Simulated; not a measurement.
ZrS under compression and expansion

```cif
data_structure
_symmetry_space_group_name_H-M 'P 1'
_symmetry_Int_Tables_number 1
_cell_length_a 3.7102
_cell_length_b 3.7102
_cell_length_c 3.7102
_cell_angle_alpha 60.000
_cell_angle_beta 60.000
_cell_angle_gamma 60.000
_cell_volume 36.11
loop_
_atom_site_label
_atom_site_type_symbol
_atom_site_fract_x
_atom_site_fract_y
_atom_site_fract_z
_atom_site_occupancy
Zr1 Zr 0.00000 0.00000 0.00000 1
S1 S 0.50000 0.50000 0.50000 1
```

The runs use the primitive cell with vectors (0.000, 2.624, 2.624), (2.624, 0.000, 2.624), (2.624, 2.624, 0.000) Å, to which the k mesh refers.

The cell is the one relaxed in the Materials Project (mp-1925), not relaxed further here; entries there can be hypothetical.

Levels of theory: DFT, PBE, all-electron LAPW, scalar-relativistic; DFT, PBE, PAW with the program's default frozen-core files, scalar-relativistic.

For LAPW: a Γ-centred 11×11×11 k mesh, Fermi–Dirac smearing of 0.05 eV, basis error target 0.5 meV/atom, no spin polarisation. PAW takes a cutoff of 420 eV at this cell. The runs share mesh, smearing and spin set-up. Plane-wave (PAW) pressures include the program's estimate of the Pulay term.

The cell above is scaled evenly, with fractional coordinates and shape held.

Q: Estimate the equilibrium volume and bulk modulus that full-potential LAPW gives for this fixed shape.

A: V0 = 17.88 Å³/atom, B0 = 133 GPa, B0′ = 4.5, from a third-order Birch–Murnaghan fit to these pressures:
```json
{"V/V(cell)": "0.9600", "V (Å³/atom)": "17.335", "P, LAPW (GPa)": "4.42", "P, PAW (GPa)": "4.38"}
{"V/V(cell)": "0.9800", "V (Å³/atom)": "17.696", "P, LAPW (GPa)": "1.41", "P, PAW (GPa)": "1.37"}
{"V/V(cell)": "1.0000", "V (Å³/atom)": "18.057", "P, LAPW (GPa)": "-1.29", "P, PAW (GPa)": "-1.33"}
{"V/V(cell)": "1.0200", "V (Å³/atom)": "18.418", "P, LAPW (GPa)": "-3.70", "P, PAW (GPa)": "-3.74"}
{"V/V(cell)": "1.0400", "V (Å³/atom)": "18.779", "P, LAPW (GPa)": "-5.86", "P, PAW (GPa)": "-5.89"}
```

PAW's V0 lies -0.03 % from the all-electron value and its B0 0.0 %. Symmetry fixes shape and coordinates here, so this is the relaxed modulus.

Time and hardware: 10 timed runs behind this (inputs of 2 atoms) took 3.4 to 19 s of wall time each (median 11 s), on one thread (processor not recorded). The program was a development build.
